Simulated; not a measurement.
Method: DFT PBE+D3(BJ), scalar-relativistic, plane waves, PAW. Settings: cutoff 420 eV, Γ-centred meshes spaced at most about 0.3 Å⁻¹ (2π included), Gaussian smearing. No spin polarisation.

These are static total energies at zero pressure.

Compare these two cells of SnBr₂, each relaxed at this level.

A.

```
CELL_PARAMETERS angstrom
4.31339 0.00000 0.00000
-2.15670 3.73551 0.00000
0.00000 0.00000 6.34181
ATOMIC_POSITIONS crystal
Sn 0.00000 0.00000 0.50000
Br 0.66667 0.33333 0.23495
Br 0.33333 0.66667 0.76505
```

B.

```
CELL_PARAMETERS angstrom
8.39933 0.00000 0.00000
0.00000 4.18929 0.00000
0.00000 0.00000 10.51994
ATOMIC_POSITIONS crystal
Sn 0.36654 0.25000 0.66510
Sn 0.63346 0.75000 0.33490
Sn 0.86654 0.25000 0.83490
Sn 0.13346 0.75000 0.16510
Br 0.67130 0.25000 0.55010
Br 0.32870 0.75000 0.44990
Br 0.17130 0.25000 0.94990
Br 0.82870 0.75000 0.05010
Br 0.98569 0.25000 0.31582
Br 0.01431 0.75000 0.68418
Br 0.48569 0.25000 0.18418
Br 0.51431 0.75000 0.81582
```

Problem. Which would you expect to be lower, and how large is the difference?

Solution. B is lower, by 25 meV/atom. A has the cadmium iodide type, space group P-3m1 (No. 164), 34.1 Å³/atom and a gap of 1.86 eV on its mesh; B has space group Pnma (No. 62), 30.8 Å³/atom and a gap of 2.38 eV. Counting Br atoms around Sn (those within 1.25 times the shortest such distance or 1.15 times the sum of covalent radii; a plus sign parts nearer from farther groups), A has Sn 6 and B has Sn 5+1. In A, around Sn lie 6 Br at 3.00 Å; Br is surrounded by 3 Sn at 3.00 Å. In B, around Sn lie 3 Br at 2.83–2.91 Å, 2 Br at 3.10 Å, 1 Br at 3.42 Å and 2 Br at 3.63 Å; Br on its first site is surrounded by 1 Sn at 2.83 Å, 2 Sn at 3.10 Å and 1 Sn at 3.42 Å; Br on its second site has 2 Sn at 2.91 Å, 3 Br at 3.61–3.73 Å and 2 Sn at 3.63 Å. Origin: A and B, each reached from a Materials Project cell.

Kohn–Sham gaps at this level usually fall short of measured ones.
